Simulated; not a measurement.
Na2Nb4O11: field gradients at two levels of theory

Cell: a COD entry, its atoms then relaxed with PBE in this cell.

```xyz
34
Lattice="5.4200 -3.0810 0.0000 5.4200 3.0810 0.0000 -3.5920 0.0000 12.2283" Properties=species:S:1:pos:R:3 pbc="T T T"
Na    2.7371   -1.5558   12.2326
Na    2.7149   -1.5558    6.1099
Na    4.5109    1.5558   -0.0043
Na    4.5331    1.5558    6.1184
Nb    6.4826    0.4411    3.0543
Nb    2.5613    0.4411    3.0599
Nb    0.7653   -0.4411    9.1740
Nb    4.6866   -0.4411    9.1685
Nb    0.9140    1.5405    6.1142
Nb    2.7100   -1.5405    0.0000
Nb    4.5220   -2.3419    3.0571
Nb    2.7260    2.3419    9.1713
O     6.7975    0.5848    1.1191
O     2.2465    0.5848    4.9951
O     0.4505   -0.5848   11.1093
O     5.0014   -0.5848    7.2332
O     4.5220   -0.0296    3.0571
O     2.7260    0.0296    9.1713
O     6.3317   -1.5408    2.6420
O     2.7123   -1.5408    3.4721
O     0.9162    1.5408    9.5863
O     4.5357    1.5408    8.7562
O     4.8318   -2.2223    4.9987
O     4.2122   -2.2223    1.1155
O     2.4162    2.2223    7.2296
O     3.0358    2.2223   11.1129
O     0.4165   -0.7895    3.0428
O     8.6274   -0.7895    3.0714
O     6.8314    0.7895    9.1856
O    -1.3795    0.7895    9.1569
O     6.4844    0.0901    4.9899
O     2.5596    0.0901    1.1243
O     0.7636   -0.0901    7.2384
O     4.6883   -0.0901   11.1041
```

Atom numbers follow the list; atoms alike are taken as one site, whose name carries the number of the first.

First run. All values are calculated (DFT, PBE, plane waves and PAW, scalar-relativistic, 420 eV cutoff, Γ-centred 4×4×2 k-points, Fermi–Dirac smearing 0.02 eV), not measured.

| site | atom | V_zz (10²¹ V/m²) | η |
| --- | --- | --- | --- |
| Na | 1 | 0.31 | 0.22 |
| Nb5 | 5 | 13.31 | 0.22 |
| Nb9 | 9 | 1.98 | 0.31 |
| Nb11 | 11 | 11.10 | 0.22 |
| O13 | 13 | -1.67 | 0.57 |
| O17 | 17 | -2.28 | 0.94 |
| O19 | 19 | -1.76 | 0.40 |
| O23 | 23 | -1.30 | 0.43 |
| O27 | 27 | 2.65 | 0.51 |
| O31 | 31 | -1.34 | 0.60 |

Second run. The same atoms and settings, except that the functional is r2SCAN and the cutoff is 500 eV.

Task: Given the first result, estimate the second.

Result: 

```json
{"site": "Na", "atom": "1", "V_zz": "0.37", "η": "0.20", "change of V_zz": "+0.06"}
{"site": "Nb5", "atom": "5", "V_zz": "13.47", "η": "0.21", "change of V_zz": "+0.16"}
{"site": "Nb9", "atom": "9", "V_zz": "2.05", "η": "0.31", "change of V_zz": "+0.07"}
{"site": "Nb11", "atom": "11", "V_zz": "11.21", "η": "0.21", "change of V_zz": "+0.11"}
{"site": "O13", "atom": "13", "V_zz": "-1.88", "η": "0.46", "change of V_zz": "-0.21"}
{"site": "O17", "atom": "17", "V_zz": "2.40", "η": "0.92", "change of V_zz": "–"}
{"site": "O19", "atom": "19", "V_zz": "-1.85", "η": "0.39", "change of V_zz": "-0.09"}
{"site": "O23", "atom": "23", "V_zz": "-1.51", "η": "0.29", "change of V_zz": "-0.21"}
{"site": "O27", "atom": "27", "V_zz": "2.91", "η": "0.37", "change of V_zz": "+0.26"}
{"site": "O31", "atom": "31", "V_zz": "-1.56", "η": "0.47", "change of V_zz": "-0.22"}
```

The largest change of V_zz along a kept axis is on O27, from 2.65 to 2.91. In per cent, |V_zz| changes by +1 to +3 on Nb, +5 to +16 on O (all sites that start above 0.5, bar those whose gradient vanishes or changes sign or whose main axis turns by over 40°). On O17 the largest principal value lies along another axis in the second run, so the two V_zz can't be compared directly.

Without spin–orbit coupling (the program notes it for Nb) the gradients can shift by some per cent, and by up to a factor of two, as the program warns. The database positions were far from equilibrium, so the relaxed structure may not be the compound's real one.

Cost: of two timed runs behind this (inputs of 34 atoms), the shorter took 5.7 min of wall time and the longer 15 min, on one thread of Arm Neoverse N1. Launch command: `dft run input.yaml --threads 1 --pin off --max-ram 3072MiB --backend cpu --events-out ev --progress --plain --runs-dir out`. The hosts were shared, and the program was a development build.
